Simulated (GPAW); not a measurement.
Crystal: BaHg.

```
Hg Ba
1.0
     4.17876    0.00000    0.00000
     0.00000    4.17876    0.00000
     0.00000    0.00000    4.17876
Hg Ba
1 1
Direct
  0.50000 0.50000 0.50000
  0.00000 0.00000 0.00000
```

The cell comes from a database or a generator and needn't be the stable form of this composition.

Base run:

| Property | Result |
| --- | --- |
| Program | GPAW 26.7.0 |
| Functional | RPBE |
| Potentials or basis | the program's PAW data sets (release 1.2.1) made for this functional |
| Cutoff | 600 eV |
| Basis | pw |
| k mesh | 7 × 7 × 7 |
| Occupations | fermi-dirac, width 0.05 eV |
| Spin | no spin polarisation |

Its results: pressure 2.3 GPa.

After a change of settings the same cell gave: pressure -2.5 GPa. Which change was it?
A. functional from RPBE to LDA
B. functional from RPBE to revPBE
C. functional from RPBE to BLYP; potentials or basis from the program's PAW data sets (release 1.2.1) made for this functional to PAW data sets generated in the run's folder for this functional
D. functional from RPBE to PBE; potentials or basis from the program's PAW data sets (release 1.2.1) made for this functional to GPAW PAW data sets (gpaw-data 1.2.1)

A.

LDA binds more tightly than RPBE, so the same cell stands under less pressure.

Timing: 7 timed runs behind this (inputs of 2 atoms) took 54 s to 2.3 min of wall time each (median 57 s), on one thread of Intel Xeon Platinum 8488C (Sapphire Rapids). Among them: BLYP band structure, 54 s; PBE band structure, 54 s; LDA band structure, 55 s; RPBE band structure, 58 s; revPBE band structure, 59 s. Each time covers all that its run computed. The hosts were shared with other jobs, which can slow a run.
